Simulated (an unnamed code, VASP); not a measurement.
One calculation of NbH2, two programs

```
Nb H
1.0
     0.00000    2.28150    2.28150
     2.28150    0.00000    2.28150
     2.28150    2.28150    0.00000
Nb H
1 2
Cartesian
  0.0200 0.0000 0.0000
  1.1407 1.1407 1.1407
  3.4223 3.4223 3.4223
```

Alike in both runs: task single point; functional PBE; k mesh 8 × 8 × 8; occupations fermi-dirac, width 0.1 eV; no spin polarisation.

|  | VASP | unnamed code |
| --- | --- | --- |
| version | VASP 6.6.1 | unnamed code |
| potentials or method | VASP PAW PBE potentials, release 64 (Nb_sv, H) | plane waves, PAW |
| plane-wave cutoff (eV) | 520 | 420 |
| valence electrons in the cell | 15 | 15 |

|  | VASP | unnamed code | unnamed code less VASP |
| --- | --- | --- | --- |
| rms of the force components (eV/Å) | 0.068 | 0.068 | 0.0000 |

Atom by atom the forces differ by 0.000 eV/Å (rms over components). With one functional, cell and mesh, what is left measures potentials, basis and numerics.
